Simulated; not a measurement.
**SrO₆I₂ (C2/c) by several functionals**

All numbers come from a plane-wave code. (Simulation; no magnetic order is allowed.)

The cell is an 18-atom cell of SrO₆I₂ (C2/c) from a materials database; cell and atoms were relaxed with r2SCAN. It is monoclinic, C2/c (No. 15); conventional cell a = 12.012 Å, b = 8.022 Å, c = 7.947 Å, β = 127.0°, 16.98 Å³ an atom. Sr is surrounded by 10 O at 2.62–3.07 Å; I is surrounded by 3 O at 1.81–1.83 Å; O is surrounded by 1 I at 1.82 Å and 1 Sr at 2.64 Å; O is surrounded by 1 I at 1.83 Å and 2 Sr at 2.66–3.07 Å; O is surrounded by 1 I at 1.81 Å and 2 Sr at 2.62–2.78 Å.

Gaps on the r2SCAN cell, each the least over its mesh and the special points:

| level | k mesh | gap (eV) | kind | edges | least direct gap (eV) |
| --- | --- | --- | --- | --- | --- |
| PBE+SOC | 4×4×4 | 3.49 | indirect | (0.260, 0.260, 0.021) → V₂ | 3.55 |
| r2SCAN | 4×4×4 | 3.96 | indirect | Y₂–Γ (0.50) → V₂ | 4.02 |
| HSE06 | 2×2×2 | 4.84 | indirect | Γ → V₂ | 4.93 |
| PBE0 | 2×2×2 | 5.58 | indirect | Γ → V₂ | 5.68 |

Wave cutoffs: 420 eV, 500 eV (r2SCAN).
Points off the special ones are mesh points or PBE's searched band edges, reused at the other levels. PBE's own run along the path (3.54 eV) came before the search for the edges and missed one, so it isn't listed.

The HSE06 gap is indirect, 4.84 eV (Γ to V₂), below the direct gap of 4.93 eV at V₂.

Among these functionals the gap stays indirect.

r2SCAN (ground state on 4×4×4): The clamped-ion dielectric constant comes out as a tensor with principal values 2.98, 3.45, 3.80. Born charges, averaged over directions: Sr +2.72, I +3.63, O -1.93 to -1.52 e. The program notes that the ground state's band table doesn't vouch for all the bands that the response reads.

Only the levels marked +SOC include spin-orbit coupling.

Coordinates of k points refer to the reciprocal vectors of the primitive cell of the runs.

The meshes of the hybrids are coarse, so their gaps aren't converged to the digits shown.

Timing: 8 timed runs behind this (inputs of 18 atoms) took 7.1 s to 1.8 min of wall time each (median 55 s), on one NVIDIA H100 GPU, with 4 threads of AMD EPYC 7R13 (Zen 3). For example: PBE band structure, 7.1 s; r2SCAN single point, 8.5 s; HSE06 single point, 55 s; PBE0 single point, 56 s; r2SCAN relaxation, 58 s; PBE relaxation, 61 s. Each time covers all that its run computed. The hosts were shared, so the times are rough. The program was a development build.
